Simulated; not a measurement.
**Tl3Ge under changes of volume**

One of the cells (28.239 Å³/atom); the others are scaled copies at fixed shape and fractional positions:

```xyz
4
Lattice="-2.6722 2.6722 3.9547 2.6722 -2.6722 3.9547 2.6722 2.6722 -3.9547" Properties=species:S:1:pos:R:3 pbc="T T T"
Tl    0.0000    0.0000    3.9547
Tl    2.6722    0.0000    1.9774
Tl    0.0000    2.6722    1.9774
Ge    0.0000    0.0000    0.0000
```

The cell comes from a database or a generator and needn't be the stable form of this composition.

* Program: an electronic-structure code
* Functional: PBE
* Potentials or basis: built-in PAW
* Cutoff: 420 eV (not typed: the program's choice for these potentials)
* k mesh: 7 × 7 × 7
* Occupations: fermi-dirac, width 0.05 eV
* Spin: no spin polarisation

```tsv
volume (Å³/atom)	energy over the lowest point (meV/atom)	pressure (GPa)
26.544	14.94	2.7
27.109	6.99	1.8
27.674	2.13	1.0
28.239	0.00	0.3
28.803	0.26	-0.4
29.368	?	?
29.933	6.83	-1.4
```

**Question.** What does the run at 29.368 Å³/atom give?

**Answer.** Energy over the lowest point 2.63 meV/atom; pressure -0.9 GPa.

Worked out: A Birch-Murnaghan fit of order 3 (a polynomial in V^(-2/3)) to the other rows has its minimum at 28.45 Å³/atom with B0 = V·E''(V) = 33 GPa and B' = 5.5 at fixed shape and positions, which overstates the stiffness. It gives 2.62 meV/atom at 29.368 Å³/atom, against the run's 2.63, and -dE/dV = -0.9 GPa, against -0.9.

Energies are extrapolated to zero smearing.

Cost: 7 timed runs behind this (PBE single point; inputs of 4 atoms) took 6.4 to 10 s of wall time each (median 7.4 s), on 2 threads of Intel Xeon at 2.5 GHz (Skylake/Cascade Lake). Launch command: `dft run input.yaml --threads 2 --pin off --max-ram 5120MiB --backend cpu --events-out ev --progress --plain --runs-dir out`. The hosts were shared with other jobs. The program was a development build.
